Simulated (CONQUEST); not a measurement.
# CaCd (Pm-3m) in CONQUEST: further runs

The runs below take CaCd through equation of state, with PW91.

All numbers are computed with CONQUEST 1.3; they aren't measurements. Logs are shortened: lines on timing, memory, paths and dates and some standing lists are left out, and cuts for length are marked.

## 1. The crystal as given

It takes space group Pm-3m (No. 221, cubic). Conventional cell: a = 3.809 Å, b = 3.809 Å, c = 3.809 Å, α = 90.00°, β = 90.00°, γ = 90.00°. Cd (site symmetry m-3m) is surrounded by 8 Ca at 3.30 Å. Ca (site symmetry m-3m) is surrounded by 8 Cd at 3.30 Å.

The cell comes from a database or a generator and needn't be the stable form of this composition.

## 2. Equation of state, PW91, 25.98 Å³/atom (volume scaled by 0.94)

Conquest_input

```
IO.Title CaCd
IO.Coordinates coords.dat
IO.FractionalAtomicCoords T
IO.Iprint 2
IO.Iprint_init 1
General.NumberOfSpecies 2
General.PseudopotentialType hamann
General.FunctionalType -109134
General.DifferentFunctional T
AtomMove.TypeOfRun static
AtomMove.FullStress T
Grid.PointsAlongX 36
Grid.PointsAlongY 36
Grid.PointsAlongZ 36
DM.SolutionMethod diagon
Diag.MPMesh T
Diag.GammaCentred F
Diag.MPMeshX 5
Diag.MPMeshY 5
Diag.MPMeshZ 5
Diag.kT 0.00734986
minE.SCTolerance 1e-6
SC.MaxIters 100
IO.AtomChargeOutput T
SC.LateStageReset 10
%block ChemicalSpeciesLabel
1 112.410 Cd
2 40.080 Ca
%endblock
```

coords.dat

```
    7.0515101696     0.0000000000     0.0000000000
    0.0000000000     7.0515101696     0.0000000000
    0.0000000000     0.0000000000     7.0515101696
2
  0.5000000000   0.5000000000   0.5000000000 1 T T T
  0.0000000000   0.0000000000   0.0000000000 2 T T T
```

Potentials or basis: PseudoDojo NC PBE, SZP, grid of 36 × 36 × 36 points.

On the command line:

```
$ Conquest
```

Standard output:

```text
Simulation cell dimensions:     7.0515 a0 x     7.0515 a0 x     7.0515 a0

      Atomic coordinates (a0)
         Atom         X         Y         Z  Species
            1    3.5258    3.5258    3.5258        1
            2    0.0000    0.0000    0.0000        2

         Monkhorst-Pack mesh:   5 x   5 x   5
         Monkhorst-Pack mesh shift:     0.000000   0.000000   0.000000
        This calculation includes non-local pseudopotentials,
         with a maximum core radius of      9.72104605

    Job title: CaCd
    Job to be run: static calculation

    Ground state search:
      Support functions represented with PAO basis
      1:1 PAO to SF mapping
      Non-spin-polarised electrons
      Solving for the K matrix using diagonalisation
      Using Fermi-Dirac smearing

    Integration grid size:     36 x   36 x   36

    Integration grid spacing:  0.196 a0 x 0.196 a0 x 0.196 a0

    Number of species:  2
    --------------------------------------------------------
    |   #  mass (au)  Charge (e)  SF Rad (a0)  NSF  Label  |
    --------------------------------------------------------
    |   1    112.410      20.000        7.052   13  Cd     |
    |   2     40.080      10.000        9.990   13  Ca     |
    --------------------------------------------------------
          SCF tolerance:                 0.00000100
          SCF iterations:               100

    LibXC version:  6. 2. 2
    Using the GGA functional Perdew & Wang 91
    Using the GGA functional Perdew & Wang 91

           radial cut-off to be used is taken to be max PAO cut-off radius for this species:    6.684721

           greatest ang. mom. for making density from PAOs:  2

           radial cut-off to be used is taken to be max PAO cut-off radius for this species:    9.721046

           greatest ang. mom. for making density from PAOs:  2
    Minimum blocs/proc is      729. Maximum blocs/proc is      729
    set_atom_dens: In set_atomic_density, electrons :      30.000000000000
 matrix_size & matrix_size_padH =           26          26

    Screened ion int: energy:    -173.011936048998 Ha

    new_SC_potl: Starting.  Tolerance:  0.10000E-05

    PulayMixSC: Starting Pulay mixing, A_up =  0.500 A_dn =  0.500
    PulayMixSC: Spin non-polarised calculation.
          Harris-Foulkes Energy            :      -214.203296176098149 Ha
          GroundState Energy (E-(1/2)TS)   :      -214.206236902384546 Ha
          Free Energy (E-TS)               :      -214.209177628670943 Ha
          DFT Total Energy                 :      -214.187682295661034 Ha
          Total number of electrons        :        30.000000000000441
    PulayMixSC: Pulay iteration     1 residual:              0.15534E-02
          Harris-Foulkes Energy            :      -214.195861794951441 Ha
          GroundState Energy (E-(1/2)TS)   :      -214.198649806286483 Ha
          Free Energy (E-TS)               :      -214.201437817621496 Ha
          DFT Total Energy                 :      -214.195809846512304 Ha
          Total number of electrons        :        30.000024746847405
    PulayMixSC: Pulay iteration     2 residual:              0.40893E-03
          Harris-Foulkes Energy            :      -214.195833885457148 Ha
          GroundState Energy (E-(1/2)TS)   :      -214.198629784108448 Ha
          Free Energy (E-TS)               :      -214.201425682759748 Ha
          DFT Total Energy                 :      -214.195854181681966 Ha
          Total number of electrons        :        30.000035412295979
    PulayMixSC: Pulay iteration     3 residual:              0.17583E-03
          Harris-Foulkes Energy            :      -214.195856182673509 Ha
          GroundState Energy (E-(1/2)TS)   :      -214.198653546586854 Ha
          Free Energy (E-TS)               :      -214.201450910500199 Ha
          DFT Total Energy                 :      -214.195855914454881 Ha
          Total number of electrons        :        30.000045938710326
    PulayMixSC: Pulay iteration     4 residual:              0.30404E-04
          Harris-Foulkes Energy            :      -214.195858960649474 Ha
          GroundState Energy (E-(1/2)TS)   :      -214.198654814221243 Ha
          Free Energy (E-TS)               :      -214.201450667793011 Ha
          DFT Total Energy                 :      -214.195858955505230 Ha
          Total number of electrons        :        30.000047472206383
    PulayMixSC: Pulay iteration     5 residual:              0.10838E-05
          Harris-Foulkes Energy            :      -214.195858910735666 Ha
          GroundState Energy (E-(1/2)TS)   :      -214.198654870183759 Ha
          Free Energy (E-TS)               :      -214.201450829631852 Ha
          DFT Total Energy                 :      -214.195858908778632 Ha
          Total number of electrons        :        30.000046211971686
    PulayMixSC: Pulay iteration     6 residual:              0.48034E-06
    PulayMixSC: Reached SCF tolerance of  0.48034E-06 after      6 iterations
      | Number of electrons      =        30.000046
      |* band energy as 2Tr[K.H] =       -38.576829590170931 Ha
      |  screened ion-ion energy =      -173.011936048997825 Ha
      |  Ha correction           =         0.994769508506010 Ha
      |  XC correction           =        -3.601868330703956 Ha
      | GS Energy as E-(1/2)TS   =      -214.198654870183759 Ha
      | Free Energy as E-TS      =      -214.201450829631852 Ha
      |* Harris-Foulkes energy   =      -214.195858910735666 Ha
      |* DFT total energy        =      -214.195858908778632 Ha
      |  estimated accuracy      =        -0.000000001957034 Ha

    force: Forces on atoms (Ha/a0)
    force:  Atom   X              Y              Z
    force:     1   0.0000000000  -0.0000000000   0.0000000000
    force:     2  -0.0000000000  -0.0000000000  -0.0000000000

    force: Maximum force :        0.00000000(Ha/a0) on atom         1 in z direction
    force: Force Residual:        0.00000000 Ha/a0
    force: Total stress:         -4.10476101     0.00000000     0.00000000 GPa
                             0.00000000    -4.10476101     0.00000000
                             0.00000000     0.00000000    -4.10476101
    force: Average pressure:      4.10476101 GPa

    force: Finished force
    get_E_and_F: Change in energy during last step of electronic optimisation:  0.49914E-07

    BIBLIOGRAPHY: Please consider citing the following references in the conquest.bib file

    CONQUEST:         Bowler2002pt, Miyazaki2004, Nakata2020
    Basis:            Bowler2019
    DM:               Bowler:2006xr
    Pseudopotentials: Hamann2013, Bowler2019
    XC references from LibXC:
      J. P. Perdew. In P. Ziesche and H. Eschrig, editors, Proceedings of the 75. WE-Heraeus-Seminar and 21st Annual Internati
      J. P. Perdew, J. A. Chevary, S. H. Vosko, K. A. Jackson, M. R. Pederson, D. J. Singh, and C. Fiolhais.,  Phys. Rev. B 46
      J. P. Perdew. In P. Ziesche and H. Eschrig, editors, Proceedings of the 75. WE-Heraeus-Seminar and 21st Annual Internati
      J. P. Perdew, J. A. Chevary, S. H. Vosko, K. A. Jackson, M. R. Pederson, D. J. Singh, and C. Fiolhais.,  Phys. Rev. B 46

    Warnings written to file Conquest_warnings; please check
```

Run time: 20 s. Hardware: 1 thread of Intel Xeon Platinum 8488C (Sapphire Rapids), shared host; peak memory 0.41 GiB.

What came out:

```yaml
Free_energy: -5828.7184 eV
Pressure: 4.1 GPa
Band_gap_on_the_k_mesh: none (metal or under the smearing width)
Mulliken_charges: Cd -0.22; Ca +0.22 e
```

Caveat: the potentials were made for another functional, which shifts forces and pressure; the atomic basis is small; Mulliken charges move with the basis; the basis of atomic orbitals isn't converged, which shifts pressures, moduli and gaps.

## 3. Equation of state, PW91, 26.53 Å³/atom (volume scaled by 0.96)

Conquest_input is that of step 2.

coords.dat

```
    7.1011703280     0.0000000000     0.0000000000
    0.0000000000     7.1011703280     0.0000000000
    0.0000000000     0.0000000000     7.1011703280
2
  0.5000000000   0.5000000000   0.5000000000 1 T T T
  0.0000000000   0.0000000000   0.0000000000 2 T T T
```

Potentials or basis: PseudoDojo NC PBE, SZP, grid of 36 × 36 × 36 points.

On the command line:

```
$ Conquest
```

It took 19 s on 1 thread of Intel Xeon Platinum 8488C (Sapphire Rapids), shared host; peak memory 0.4 GiB.

Results (log left out):

```
Free energy            : -5828.7377 eV
Pressure               : 1.9 GPa
Band gap on the k mesh : none (metal or under the smearing width)
Mulliken charges       : Cd -0.20; Ca +0.20 e
```

Caveat: the potentials were made for another functional, which shifts forces and pressure; the atomic basis is small; Mulliken charges move with the basis; the basis of atomic orbitals isn't converged, which shifts pressures, moduli and gaps.

## 4. Equation of state, PW91, 27.08 Å³/atom (volume scaled by 0.98)

Conquest_input is that of step 3.

coords.dat

```
    7.1501454640     0.0000000000     0.0000000000
    0.0000000000     7.1501454640     0.0000000000
    0.0000000000     0.0000000000     7.1501454640
2
  0.5000000000   0.5000000000   0.5000000000 1 T T T
  0.0000000000   0.0000000000   0.0000000000 2 T T T
```

On the command line:

```
$ Conquest
```

It took 16 s on 1 thread of Intel Xeon Platinum 8488C (Sapphire Rapids), shared host; peak memory 0.39 GiB.

It converged, with:

| Item | Value |
| --- | --- |
| Free energy | -5828.7493 eV |
| Pressure | 1.5 GPa |
| Band gap on the k mesh | none (metal or under the smearing width) |
| Mulliken charges | Cd -0.19; Ca +0.19 e |

Caveat: the potentials were made for another functional, which shifts forces and pressure; the atomic basis is small; Mulliken charges move with the basis; the basis of atomic orbitals isn't converged, which shifts pressures, moduli and gaps.

## 5. Equation of state, PW91, 27.64 Å³/atom

Conquest_input is that of step 4.

coords.dat

```
    7.1984587233     0.0000000000     0.0000000000
    0.0000000000     7.1984587233     0.0000000000
    0.0000000000     0.0000000000     7.1984587233
2
  0.5000000000   0.5000000000   0.5000000000 1 T T T
  0.0000000000   0.0000000000   0.0000000000 2 T T T
```

On the command line:

```
$ Conquest
```

Run time: 17 s. Hardware: 1 thread of Intel Xeon Platinum 8488C (Sapphire Rapids), shared host; peak memory 0.39 GiB.

Results (log left out):

```
Free energy            : -5828.7606 eV
Pressure               : 1.8 GPa
Band gap on the k mesh : none (metal or under the smearing width)
Mulliken charges       : Cd -0.18; Ca +0.18 e
```

Caveat: the potentials were made for another functional, which shifts forces and pressure; the atomic basis is small; Mulliken charges move with the basis; the basis of atomic orbitals isn't converged, which shifts pressures, moduli and gaps.

## 6. Equation of state, PW91, 28.19 Å³/atom (volume scaled by 1.02)

Conquest_input is that of step 5.

coords.dat

```
    7.2461320248     0.0000000000     0.0000000000
    0.0000000000     7.2461320248     0.0000000000
    0.0000000000     0.0000000000     7.2461320248
2
  0.5000000000   0.5000000000   0.5000000000 1 T T T
  0.0000000000   0.0000000000   0.0000000000 2 T T T
```

Potentials or basis: PseudoDojo NC PBE, SZP, grid of 36 × 36 × 36 points.

On the command line:

```
$ Conquest
```

Run time: 17 s. Hardware: 1 thread of Intel Xeon Platinum 8488C (Sapphire Rapids), shared host; peak memory 0.39 GiB.

Results (log left out):

| Quantity | Value |
| --- | --- |
| Free energy | -5828.7705 eV |
| Pressure | 1.0 GPa |
| Band gap on the k mesh | none (metal or under the smearing width) |
| Mulliken charges | Cd -0.17; Ca +0.17 e |

Caveat: the potentials were made for another functional, which shifts forces and pressure; the atomic basis is small; Mulliken charges move with the basis; the basis of atomic orbitals isn't converged, which shifts pressures, moduli and gaps.

## 7. Equation of state, PW91, 28.74 Å³/atom (volume scaled by 1.04)

Conquest_input is that of step 6.

coords.dat

```
    7.2931861486     0.0000000000     0.0000000000
    0.0000000000     7.2931861486     0.0000000000
    0.0000000000     0.0000000000     7.2931861486
2
  0.5000000000   0.5000000000   0.5000000000 1 T T T
  0.0000000000   0.0000000000   0.0000000000 2 T T T
```

On the command line:

```
$ Conquest
```

Run time: 16 s. Hardware: 1 thread of Intel Xeon Platinum 8488C (Sapphire Rapids), shared host; peak memory 0.36 GiB.

It converged, with:

| Quantity | Value |
| --- | --- |
| Free energy | -5828.7716 eV |
| Pressure | -1.2 GPa |
| Band gap on the k mesh | none (metal or under the smearing width) |
| Mulliken charges | Cd -0.16; Ca +0.16 e |

Caveat: the potentials were made for another functional, which shifts forces and pressure; the atomic basis is small; Mulliken charges move with the basis; the basis of atomic orbitals isn't converged, which shifts pressures, moduli and gaps.

## 8. Equation of state, PW91, 29.30 Å³/atom (volume scaled by 1.06)

Conquest_input is that of step 7.

coords.dat

```
    7.3396408159     0.0000000000     0.0000000000
    0.0000000000     7.3396408159     0.0000000000
    0.0000000000     0.0000000000     7.3396408159
2
  0.5000000000   0.5000000000   0.5000000000 1 T T T
  0.0000000000   0.0000000000   0.0000000000 2 T T T
```

On the command line:

```
$ Conquest
```

Run time: 17 s. Hardware: 1 thread of Intel Xeon Platinum 8488C (Sapphire Rapids), shared host; peak memory 0.36 GiB.

It converged, with:

```
Free energy            : -5828.7635 eV
Pressure               : -1.2 GPa
Band gap on the k mesh : none (metal or under the smearing width)
Mulliken charges       : Cd -0.14; Ca +0.14 e
```

Caveat: the potentials were made for another functional, which shifts forces and pressure; the atomic basis is small; Mulliken charges move with the basis; the basis of atomic orbitals isn't converged, which shifts pressures, moduli and gaps.

## 9. Equation of state, PW91

Potentials or basis: PseudoDojo NC PBE, SZP, grid of 36 × 36 × 36 points.

No new run: the results of the series are fitted here.

What came out:

* Equilibrium volume: 28.55 Å³/atom (rough: see the caveat)
* Bulk modulus: 52 GPa (rough)

Energy against volume, from the lowest point:
| volume (Å³/atom) | energy (meV/atom) |
| --- | --- |
| 25.979 | 26.58 |
| 26.532 | 16.94 |
| 27.084 | 11.14 |
| 27.637 | 5.48 |
| 28.190 | 0.55 |
| 28.743 | 0.00 |
| 29.295 | 4.05 |

Caveat: the potentials were made for another functional, which shifts forces and pressure; the atomic basis is small; the fit is doubtful: noisy points or a state that changes with volume; the basis of atomic orbitals isn't converged, which shifts pressures, moduli and gaps.

## 10. The reference run

An earlier run on the cell as given: functional PBE; potentials or basis PseudoDojo NC PBE, DZP, grid cutoff 120 Ha; k mesh 7 × 7 × 7; occupations fermi-dirac, width 0.05 eV; no spin polarisation.

* Pressure: 1.9 GPa
* Band gap on the k mesh: none (metal or under the smearing width)
* Mulliken charges: Cd -0.03; Ca +0.03 e
